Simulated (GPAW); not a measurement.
Write an ASE script for GPAW 26.7.0 that does the following.

```
Task                : equation of state
Functional          : r2SCAN
Dispersion          : D4
Potentials or basis : GPAW PAW data sets (gpaw-data 1.2.1)
Cutoff              : 600 eV
Basis               : pw
k mesh              : 6 × 6 × 6
Occupations         : fermi-dirac, width 0.05 eV
Spin                : no spin polarisation
Maxiter             : 150
Eos scales          : [0.94, 0.96, 0.98, 1.0, 1.02, 1.04, 1.06]
```

The structure of PbSe (Clausthalite) lies in PbSe.xyz:

```xyz
2
Lattice="0.0000000000 3.0606500000 3.0606500000 3.0606500000 0.0000000000 3.0606500000 3.0606500000 3.0606500000 0.0000000000" Properties=species:S:1:pos:R:3 pbc="T T T"
Pb     0.0000000000      0.0000000000      0.0000000000
Se     3.0606500000      3.0606500000      3.0606500000
```

The input as run:

run.py

```python
from ase.calculators.mixing import SumCalculator
from ase.eos import EquationOfState
from ase.io import Trajectory, read
from ase.units import GPa
from dftd4.ase import DFTD4
from gpaw import GPAW, PW

atoms = read('PbSe.xyz')

traj = Trajectory('eos.traj', 'w')
volumes, energies = [], []
for x in [0.94, 0.96, 0.98, 1.0, 1.02, 1.04, 1.06]:
    a = atoms.copy()
    a.set_cell(atoms.cell * x**(1 / 3), scale_atoms=True)
    calc = GPAW(mode=PW(600),
                xc='MGGA_X_R2SCAN+MGGA_C_R2SCAN',
                kpts={'size': (6, 6, 6), 'gamma': True},
                occupations={'name': 'fermi-dirac', 'width': 0.05},
                nbands=19,
                convergence={'density': 1e-05, 'energy': 1e-05},
                maxiter=150,
                txt=f'eos-{x:.2f}.txt')
    a.calc = SumCalculator([calc, DFTD4(method='r2scan')])
    energies.append(a.get_potential_energy())
    volumes.append(a.get_volume())
    p = -a.get_stress()[:3].mean() / GPa
    calc.write(f'eos-{x:.2f}.gpw')
    traj.write(a)
    print(f'{x:.2f} {volumes[-1]:10.4f} A^3 {energies[-1]:14.6f} eV {p:9.3f} GPa', flush=True)

v0, e0, B = EquationOfState(volumes, energies, eos='birchmurnaghan').fit()
print(f'V0 = {v0:.4f} A^3, E0 = {e0:.6f} eV, B0 = {B / GPa:.2f} GPa')
```

Potentials or basis: GPAW PAW data sets (gpaw-data 1.2.1), pw.

Command:

```sh
$ OMP_NUM_THREADS=1 python run.py
```

Results of the run:

| Property | Result |
| --- | --- |
| Equilibrium volume | 29.02 Å³/atom (rough: see the caveat) |
| Bulk modulus | 50 GPa (rough) |

Caveat: the PAW data sets were made with another functional, which shifts forces and pressure a little.

It took 3.9 min on 1 thread of Intel(R) Xeon(R) Platinum 8375C CPU @ 2.90GHz (Ice Lake), with other jobs on the host, peak memory 0.96 GiB.
